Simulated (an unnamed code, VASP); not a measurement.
# One calculation of CdH2O2, two programs

Contents of INCAR:

```
SYSTEM = CdH2O2
  ALGO = Normal
  EDIFF = 1E-7
  ENCUT = 520
  GGA = PE
  ISIF = 2
  ISMEAR = 0
  IVDW = 12
  LASPH = .True.
  LCHARG = .True.
  LELF = .True.
  LREAL = .False.
  LVHAR = .True.
  LWAVE = .False.
  NBANDS = 21
  NELM = 100
  PREC = Accurate
  SIGMA = 0.05
```

Contents of KPOINTS:

```
k-points
0
Gamma
  9 9 6
  0 0 0
```

POSCAR

```
CdH2O2
1.0
    3.6209917437      0.0000000000      0.0000000000
   -1.8104958718      3.1358708369      0.0000000000
    0.0000000000      0.0000000000      4.7822686687
Cd H O
1 2 2
Direct
    0.0000000000      0.0000000000      0.0000000000
    0.6666666667      0.3333333333      0.5509607200
    0.3333333333      0.6666666667      0.4490392800
    0.6666666667      0.3333333333      0.7593720000
    0.3333333333      0.6666666667      0.2406280000
```

Input for the unnamed code:

```yaml
crystal:
  lattice:
    - [3.6209917437, 0.0, 0.0]
    - [-1.8104958718, 3.1358708369, 0.0]
    - [0.0, 0.0, 4.7822686687]
  atoms:
    - { symbol: Cd, position: [0.0, 0.0, 0.0] }
    - { symbol: H, position: [0.6666666667, 0.3333333333, 0.55096072] }
    - { symbol: H, position: [0.3333333333, 0.6666666667, 0.44903928] }
    - { symbol: O, position: [0.6666666667, 0.3333333333, 0.759372] }
    - { symbol: O, position: [0.3333333333, 0.6666666667, 0.240628] }
basis:
  ecutwfc: 420
kpoints:
  mp_grid: { grid: [9, 9, 6] }
hamiltonian:
  xc: pbe
  dispersion: d3bj
scf:
  occupations: { method: gaussian, width: 0.05 }
output:
  forces: true
  stress: true
  eigenvalues: true
```

Change from the starting cell: strain +0.030 along x and y, +0.030 along z, atoms carried along.

Alike in both runs: task single point; functional PBE; dispersion D3(BJ); k mesh 9 × 9 × 6; occupations gaussian, width 0.05 eV; no spin polarisation.

|  | VASP | unnamed code |
| --- | --- | --- |
| version | VASP 6.6.1 | unnamed code |
| potentials or method | VASP PAW PBE potentials, release 64 (Cd, H, O) | scalar-relativistic, plane waves, PAW |
| plane-wave cutoff (eV) | 520 | 420 |
| valence electrons in the cell | 26 | 34 |

VASP gave:

| Quantity | Value |
| --- | --- |
| gap on the k mesh at the Fermi level (eV) | 1.50 |
| least direct gap on the mesh (eV) | 1.82 |
| pressure (GPa) | -6.7 |
| largest component of the traceless stress (GPa) | 3.19 |
| rms of the force components (eV/Å) | 0.373 |

**Question.** What did the unnamed code give for the same quantities?

**Answer.** gap on the k mesh at the Fermi level (eV): 1.51; least direct gap on the mesh (eV): 1.83; pressure (GPa): -7.1; largest component of the traceless stress (GPa): 3.44; rms of the force components (eV/Å): 0.409.

Atom by atom the forces differ by 0.037 eV/Å (rms over components). The two sets of potentials don't hold the same shells in valence.

Caveats: an odd mesh through Γ misses points on the zone boundary, where band edges often lie.
